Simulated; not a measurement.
# EuZn2Sb2 (P-3m1): a single-point run

Wanted: a converged single-point run for EuZn2Sb2 (P-3m1), and a check of what comes out. The structure is shown as the input types it.

Program: an electronic-structure code. Level of theory: Kohn-Sham DFT, with the functional, basis and potentials that each input names. These are calculated values, not measurements.

1 further run of the same task is left out (it didn't finish). Runs told in other sessions of the task aren't counted.

## Step 1: The structure to begin with

The structure is trigonal, space group P-3m1 (No. 164). Conventional cell: a = 4.559 Å, b = 4.559 Å, c = 7.592 Å, α = 90.00°, β = 90.00°, γ = 120.00°. Eu (site symmetry -3m) is surrounded by 6 Sb at 3.32 Å and 6 Zn at 3.81 Å. Sb (site symmetry 3m) has 4 Zn at 2.73 to 2.81 Å and 3 Eu at 3.32 Å in its first shell of neighbours. Around Zn (site symmetry 3m) lie 4 Sb at 2.73 to 2.81 Å.

Coordinates:

```cif
data_structure
_symmetry_space_group_name_H-M 'P-3m1'
_symmetry_Int_Tables_number 164
_cell_length_a 4.5591
_cell_length_b 4.5591
_cell_length_c 7.5915
_cell_angle_alpha 90.000
_cell_angle_beta 90.000
_cell_angle_gamma 120.000
_cell_volume 136.65
loop_
_atom_site_label
_atom_site_type_symbol
_atom_site_symmetry_multiplicity
_atom_site_Wyckoff_symbol
_atom_site_fract_x
_atom_site_fract_y
_atom_site_fract_z
_atom_site_occupancy
Eu1 Eu 1 a 0.00000 0.00000 0.00000 1
Sb1 Sb 2 d 0.66667 0.33333 0.73312 1
Zn1 Zn 2 d 0.66667 0.33333 0.36321 1
```

## Step 2: Running it

Contents of input.yaml:

```yaml
crystal:
  lattice:
    - [4.559136015913, 2.886767758573e-11, 0.0]
    - [-2.279568007981, 3.948327609075, 0.0]
    - [0.0, 0.0, 7.591510148]
  atoms:
    - { symbol: Eu, position: [0.0, 0.0, 0.0], spin: 7.0 }
    - { symbol: Sb, position: [0.6666666666667, 0.3333333333333, 0.7331207626] }
    - { symbol: Sb, position: [0.3333333333333, 0.6666666666667, 0.2668792374] }
    - { symbol: Zn, position: [0.6666666666667, 0.3333333333333, 0.36321476] }
    - { symbol: Zn, position: [0.3333333333333, 0.6666666666667, 0.63678524] }
basis:
  ecutwfc: 420
  ecutrho_ratio: 4
kpoints:
  mp_grid: { grid: [6, 6, 4] }
hamiltonian:
  xc: pbe
  hubbard: { sites: [{ species: Eu, l: f, u_eff: 20.0 }] }
scf:
  occupations: { method: gaussian, width: 0.05 }
  max_iter: 75
output:
  forces: true
  stress: true
magnetization:
  spin_polarized: true
```

On the command line:

```console
> dft run input.yaml --threads 4 --pin off --max-ram 7168MiB --backend cpu --events-out ev --progress --plain --runs-dir out
```

Q: Will this input give a usable result? If not, why, and what should change?

The run converged and reported no error, with warnings (filled band counts differ across k points, stability check not made). Convergence says nothing about whether the input makes sense.

In the input, hamiltonian.hubbard.sites is [{species: Eu, l: f, u_eff: 20.0}]. The Hubbard parameter is far from any physical value.

Run again and compare: set hamiltonian.hubbard.sites to [{species: Eu, l: f, u_eff: 6.0}].

Run times: of two timed runs behind this (inputs of 5 atoms), the shorter took 37 s of wall time and the longer 57 s, on 4 threads of Arm Neoverse V1. The hosts were shared with other jobs. The program was a development build.
